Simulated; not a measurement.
## Calculated ¹⁷O NMR of the central transition for SiP2O7

Cell: an entry of the Crystallography Open Database (COD).

Space group P2_1/c (No. 14); a = 4.3042, b = 7.1505, c = 6.2987 Å, β = 103.80°.

| site | Wyckoff | site symmetry | x | y | z |
| --- | --- | --- | --- | --- | --- |
| Si | 2b | -1 | 0.5000 | 0.5000 | 0.5000 |
| P | 4e | 1 | 0.8871 | 0.6117 | 0.1829 |
| O7 | 4e | 1 | 0.6495 | 0.4887 | 0.2626 |
| O11 | 4e | 1 | 0.7359 | 0.7930 | 0.0911 |
| O15 | 4e | 1 | 0.1901 | 0.6434 | 0.3610 |
| O19 | 2c | -1 | 0.0000 | 0.5000 | 0.0000 |

One atom of each set is listed.

All values are calculated (DFT, PBE, plane waves and PAW (field gradients read without the response of the frozen cores, which leaves them typically 4 to 6 % off), scalar-relativistic, 420 eV cutoff, Γ-centred 6×3×4 k-points, Fermi–Dirac smearing 0.02 eV), not measured.

¹⁷O has I = 5/2 and Q = -25.58 mb (Pyykkö 2018); at 23.5 T its Larmor frequency is ν₀ = 135.7 MHz. Only the quadrupole interaction is simulated: positions count from each site's isotropic chemical shift, and J coupling is left out, as are shift anisotropy and dipolar coupling, which fast spinning averages.

Simulated pattern of one O site (fast magic-angle spinning, Gaussian broadening 0.5 kHz):

```
offset (kHz)  height
      -13.00       0
      -12.61       2
      -12.22       5
      -11.83       5
      -11.45       6
      -11.06       6
      -10.67       6
      -10.28       6
       -9.89       6
       -9.50       6
       -9.11       7
       -8.72       7
       -8.33      12
       -7.94      51
       -7.55      81
       -7.16      61
       -6.77      48
       -6.38      44
       -6.00      41
       -5.61      40
       -5.22      39
       -4.83      39
       -4.44      40
       -4.05      42
       -3.66      44
       -3.27      48
       -2.88      55
       -2.49      71
       -2.10     100
       -1.71      73
       -1.32      12
       -0.93       0
```

(1) Which |C_Q| and η does the pattern imply?

Results:

(1) The pattern spans 10.9 kHz before broadening and its centre of gravity is at -5.00 kHz, which fixes P_Q; the places of the horns and steps fix η. That gives P_Q = 10.6 MHz, |C_Q| = 10.6 MHz and η = 0.05, the values that the calculation gives site O19 (2 P at 1.57 Å, angle 180°). The other sites have |C_Q| = 7.76, 8.68, 7.91 MHz. The sign of C_Q can't be read from the pattern.

At O19 V_zz points along the line of its two bonds (within 3°).

At this cell the PBE pressure is 8 GPa, so with PBE the cell would grow if it were relaxed. The largest force is 0.4 eV/Å, so the atoms aren't at the calculated equilibrium and relaxing them would move these values.

The run took 26 s of wall time (25 s of CPU time) and 0.62 GiB at its peak, on 1 thread of Intel Xeon 6975P-C (Granite Rapids) (x86_64; 16 cores open to the job, memory cap 3.0 GiB, no GPU), a shared host with a load of 0.8 a core.
